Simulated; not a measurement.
**TaW: energy along a strain**

TaW, Cmmm, a = 3.242 Å, b = 4.615 Å, c = 4.551 Å. The structure is a Materials Project entry; whether it is the stable form wasn't checked. The program: PBE, PAW, 420 eV, Γ-centred 22×22×14 mesh on 2 atoms, Gaussian smearing 0.15 eV; no spin polarisation. Cell vectors (Å): 1.621 -2.307 0.000; 1.621 2.307 0.000; 0.000 0.000 4.551. The cell is strained by x per cent times the pattern (1 0 0 0 0 0) in the order xx yy zz yz xz xy (engineering shears), with fractional coordinates held. y is the free energy over the start, V0 = 17.021 Å³/atom.

| x (%) | y (meV/atom) |
| --- | --- |
| -6.00 | ? |
| -3.00 | 18.11 |
| 0.00 | 0.00 |
| 1.50 | 4.07 |
| 4.50 | 34.96 |
| 6.00 | 60.78 |

Task: Fit y = c2 x² + c3 x³ to the other rows, get the stiffness along the pattern, and predict the missing energy.

Result: Least squares on the rows shown. y = 1.8960 x² − 0.035134 x³. The clamped-ion stiffness p·C·p = 2 × 18.96 eV × 160.2 / 17.021 Å³ = 357 GPa, which is C11 in these axes. At x = -6.00 the fit asked for gives 75.84 meV/atom. The run gave 80.36 meV/atom, so the fit is 4.52 meV/atom too low, 5.6 % of the span of the series, against an rms of 0.14 meV/atom on the fitted rows. The row lies outside the fitted range. With a term in x⁴ added, a fit to the same known rows predicts 78.18 meV/atom, which recovers part of the miss; the known rows don't hold the rest.

Spin–orbit coupling is left out, which can shift energies with elements as heavy as these.

Cost: 6 runs of about 4.8 core-minutes in all, on Arm Neoverse N1 (shared hosts).